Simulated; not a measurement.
# Epitaxial strain in CuAu3: moduli and critical thickness

Computed with DFT PBEsol, scalar-relativistic, plane waves, PAW. Settings: 420 eV cutoff, 14×14×14 k-mesh, Gaussian smearing of 0.10 eV, no spin polarisation.

Starting point, cell and atoms relaxed:

```
CELL_PARAMETERS angstrom
3.97425 0.00000 0.00000
0.00000 3.97425 0.00000
0.00000 0.00000 3.97425
ATOMIC_POSITIONS crystal
Cu 0.00000 0.00000 0.00000
Au 0.00000 0.50000 0.50000
Au 0.50000 0.00000 0.50000
Au 0.50000 0.50000 0.00000
```

The a-b plane is strained alike in both directions, as on a substrate, while c and the atoms relax within the symmetry that the strain leaves. Stress is positive in compression; energies are free energies at the smearing used, per atom. In a metal the modulus and the response of c depend on the k mesh and the smearing, and in simple metals such as Al they can be off by tens of per cent.

Spin–orbit coupling is left out, which can shift energies with elements as heavy as these.

```csv
strain (%),c (Å),σ in plane (GPa),ΔE (meV/atom)
-6.0,4.3313,14.23,69.29
-4.0,4.2143,7.69,26.26
-2.0,4.0953,3.05,5.36
+0.0,3.9743,-0.03,0.00
+2.0,3.8469,-1.66,3.72
+4.0,3.7206,-2.55,12.00
+6.0,3.5958,-3.01,22.22
```

Question: Get the biaxial modulus twice, from the stresses and from the energies of the innermost pair.

Answer: From stress: M = −Δσ/Δε = (3.05 − (-1.66)) / 0.040 = 118 GPa. Two in-plane directions each store σε/2, so the energy density is Mε²: M = (mean ΔE)/(V ε²) = 4.54 meV / (15.693 Å³ × 0.020²) × 0.16022 GPa Å³/meV = 116 GPa. The two agree.

Question: How well does Mε², with M from the stresses, predict the outermost points?

Answer: 41.6 meV predicted against 69.3 computed at -6.0 %; 41.6 meV predicted against 22.2 computed at +6.0 %. Compression costs more than stretching, the usual sign of bonds that stiffen as they shorten.

Question: How does c respond, and up to what thickness can a film with 1 % or 2 % misfit stay coherent on a thick substrate?

Answer: c answers with ε_c = −1.56 ε. In an isotropic solid that ratio is 2ν/(1 − ν), so ν = r/(2 + r) = 0.44. A film of thickness h stores Mε²h per area, 11.8 mJ/m² per nm at 1 %. The Matthews–Blakeslee balance for pure edge misfit dislocations, h = b/(8πf(1 + ν)) × (ln(h/b) + 1), with b taken as the in-plane vector a = 3.97 Å, solved by iteration, gives 3.5 nm at f = 1 % and 1.1 nm at 2 %. This is an isotropic estimate in which the moduli cancel; the real Burgers vector, glide system, anisotropy and slow kinetics can shift it by a factor of a few, mostly upward.

Wall time of the runs with 4 atoms in the input, where recorded: PBEsol single point, 17 s; PBEsol cell relaxation (6 runs), 3.5 to 5.3 min each. They ran on one thread of Arm Neoverse V1. Launch command: `dft run input.yaml --threads 1 --pin off --max-ram 2560MiB --backend cpu --events-out ev --progress --plain --runs-dir out`. This isn't a like-for-like benchmark. The hosts were shared with other jobs. The program was a development build.
